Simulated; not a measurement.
TiOs:

```
CELL_PARAMETERS angstrom
3.08000 0.00000 0.00000
0.00000 3.08000 0.00000
0.00000 0.00000 3.08000
ATOMIC_POSITIONS crystal
Os 0.00000 0.00000 0.00000
Ti 0.50000 0.50000 0.50000
```

Program: an electronic-structure code. Alike in all runs: task projected density of states; potentials or basis built-in PAW; no spin polarisation; cell as given; k mesh 5 × 5 × 5; smearing fermi-dirac 0.05 eV.

Task: Order these runs on this cell by their pressure, lowest first.
A. level r2SCAN; cutoff (eV) 500; mesh quality coarse
B. level r2SCAN0; cutoff (eV) 500; mesh quality not flagged
C. level PBE0; cutoff (eV) 420; mesh quality not flagged
D. level LDA; cutoff (eV) 420; mesh quality coarse

Result: D (-9.8 GPa), B (-3.1 GPa), C (-1.4 GPa), A (0.6 GPa).

Caveats: some runs use coarse meshes; the PAW data sets come from PBE, with cores solved anew for the run's functional, which leaves a small shift of forces and pressure; the density of states is complete only up to the lowest level of the last band computed; odd divisions of the mesh miss points on the zone boundary, where band edges often lie, so the gap on the mesh can be too wide (some runs); spin-orbit coupling is left out, which moves the levels of the heavy elements (some runs); the thresholds are loose for stress (some runs).

Time and hardware: 4 timed runs behind this (inputs of 2 atoms) took 0.82 to 16 s of wall time each, on 2 threads of Arm Neoverse V2. Launch command: `dft run input.yaml --threads 2 --pin off --max-ram 5632MiB --backend cpu --events-out ev --progress --plain --runs-dir out`. The hosts were shared, so the times are rough. The program was a development build.
